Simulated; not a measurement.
The system is SnSeS.

```xyz
3
Lattice="3.7602 0.0000 0.0000 -1.8801 3.2564 0.0000 0.0000 0.0000 6.3640" Properties=species:S:1:pos:R:3 pbc="T T T"
Sn    0.0000    2.1710    0.0487
Se    0.0000    0.0000    4.8221
S     1.8801    1.0855    1.4933
```

The cell comes from a database or a generator and needn't be the stable form of this composition.

| Property | Result |
| --- | --- |
| Program | unnamed code |
| Task | relaxation of cell and atoms |
| Functional | HSE06 |
| Potentials or basis | built-in PAW |
| Cutoff | 420 eV (not typed: the program's choice for these potentials) |
| k mesh | 6 × 6 × 4 |
| Occupations | fermi-dirac, width 0.05 eV |
| Spin | no spin polarisation |

At the start: volume 25.98 Å³/atom.

Question: Where does the relaxation end?

Answer: It ends after 8 steps and the volume is 27.65 Å³/atom (+6.4 %); space group P3m1 (No. 156, to 0.05 Å).

Step by step:
```
step  energy change (eV)  largest force (eV/Å)  volume (Å³)
   1              0.0000                0.2252        77.93
   2             -0.0076                0.0149        78.48
   3             -0.0096                0.0492        79.34
   4             -0.0112                0.0491        80.88
   5             -0.0118                0.0038        82.02
   6             -0.0117                0.0012        82.68
   7             -0.0117                0.0002        82.95
   8             -0.0134                0.0008        82.95
```

Final structure:
```cif
data_structure
_symmetry_space_group_name_H-M 'P 1'
_symmetry_Int_Tables_number 1
_cell_length_a 3.7456
_cell_length_b 3.7456
_cell_length_c 6.8270
_cell_angle_alpha 90.000
_cell_angle_beta 90.000
_cell_angle_gamma 120.000
_cell_volume 82.95
loop_
_atom_site_label
_atom_site_type_symbol
_atom_site_fract_x
_atom_site_fract_y
_atom_site_fract_z
_atom_site_occupancy
Sn1 Sn 0.33333 0.66667 0.00728 1
Se1 Se 0.00000 0.00000 0.77596 1
S1 S 0.66667 0.33333 0.21676 1
```

Caveat: the plane-wave basis is chosen anew once the cell has moved, so the energies of steps on either side of that aren't comparable; this functional lacks dispersion, which binds the layers, so the pressure and a relaxed spacing across them are unreliable; the PAW data sets come from PBE, with cores solved anew for the run's functional, which leaves a small shift of forces and pressure.

Timing: the HSE06 cell relaxation behind this (3 atoms in its input) took 4.2 min of wall time on one NVIDIA H100 GPU, with 2 threads of AMD EPYC 7R13 (Zen 3). The host was shared, and the program was a development build.
